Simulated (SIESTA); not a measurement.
Something may be wrong with this SIESTA 5.4.2 calculation of TaSe2.

The input run.py:

```python
from ase import Atoms
from ase.calculators.siesta import Siesta
from ase.units import Ry, GPa

atoms = Atoms(
    ['Se', 'Ta', 'Se', 'Se', 'Ta', 'Se'],
    cell=[
        [3.4370002976, 0.0, 0.0],
        [-1.7185001488, 2.9765295705, 0.0],
        [0.0, 0.0, 24.604995],
    ],
    scaled_positions=[
        [0.0, 0.0, 0.3048161562],
        [0.6666666667, 0.3333333333, 0.3698774375],
        [0.3333333333, 0.6666666667, 0.4349387187],
        [0.6666666667, 0.3333333333, 0.5650612813],
        [0.3333333333, 0.6666666667, 0.6301225625],
        [0.0, 0.0, 0.6951838438],
    ],
    pbc=True,
)

fdf = {
    'SCFMustConverge': False,
    'OccupationFunction': 'FD',
    'ElectronicTemperature': '0.05 eV',
    'Slab.DipoleCorrection': 'vacuum',
    'MaxSCFIterations': '75',
    'SCF.Mixer.Method': 'Pulay',
    'SCF.Mixer.Weight': '0.25',
    'SCF.Mixer.History': '8',
    'SCF.DM.Tolerance': '5.0e-05',
    'SCF.H.Tolerance': '1.0e-03 eV',
    'WriteForces': 'true',
    'Charge.Mulliken': 'end',
    'SolutionMethod': 'rmm-diis',
}
calc = Siesta(
    label="TaSe2",
    command="siesta < PREFIX.fdf > PREFIX.out",
    pseudo_path="pseudos",
    pseudo_qualifier="",
    xc=('GGA', 'RPBE'),
    basis_set="SZ",
    mesh_cutoff=800 * Ry,
    energy_shift=0.003 * Ry,
    kpts=[9, 9, 1],
    spin="non-polarized",
    fdf_arguments=fdf,
)
atoms.calc = calc

print(f"energy = {atoms.get_potential_energy():.6f} eV")
free = atoms.get_potential_energy(force_consistent=True)
print(f"free energy = {free:.6f} eV")
print("forces (eV/A):")
print(atoms.get_forces(apply_constraint=False).round(6))
print("stress (GPa, Voigt order, tension positive):", (atoms.get_stress() / GPa).round(4))
```

Potentials or basis: PseudoDojo 0.4 stringent (PBE files), SZ (energy shift 0.003 Ry).

Run with:

```sh
$ python run.py
```

Output:

```text
redata: The method of solution must be either OrderN, OMM, Diagon, Transiesta, or Dummy
Stopping Program from Node:    0

Program received signal SIGABRT: Process abort signal.

Backtrace for this error:
#0  0x5165a318f957 in ???
#1  0x5165ae7c4cac in __pthread_kill_implementation
#2  0x5165ae76bfb7 in raise
#3  0x5165ae755d37 in abort
#4  0x5165a3410e27 in ???
#5  0x5165a31c90bb in audit_list_next
#6  0x5165a31c061f in dfs_traversal.part.0
#7  0x5165ae756573 in __libc_start_call_main
#8  0x5165ae756657 in __libc_start_main_impl
#9  0x5165a31c07af in _dl_sort_maps
#10  0xffffffffffffffff in ???
Aborted
Traceback (most recent call last):
ase.calculators.calculator.CalculationFailed: Calculator "siesta" failed with command "siesta < TaSe2.fdf > TaSe2.out" failed in <dir> with error code 134
```

Among its messages:

```text
xc_check: WARNING: Pseudopotential generated with GGA PBE functional
```

Question: How did it end, and where is the flaw?

Answer: The input was rejected before any iteration. The input holds a flaw that was put in on purpose: solution method that doesn't exist (SolutionMethod = rmm-diis).

Cost: the RPBE single point behind this (6 atoms in its input) lasted 0.81 s of wall time on one thread of Arm Neoverse V2. The host was shared, so the time is rough.
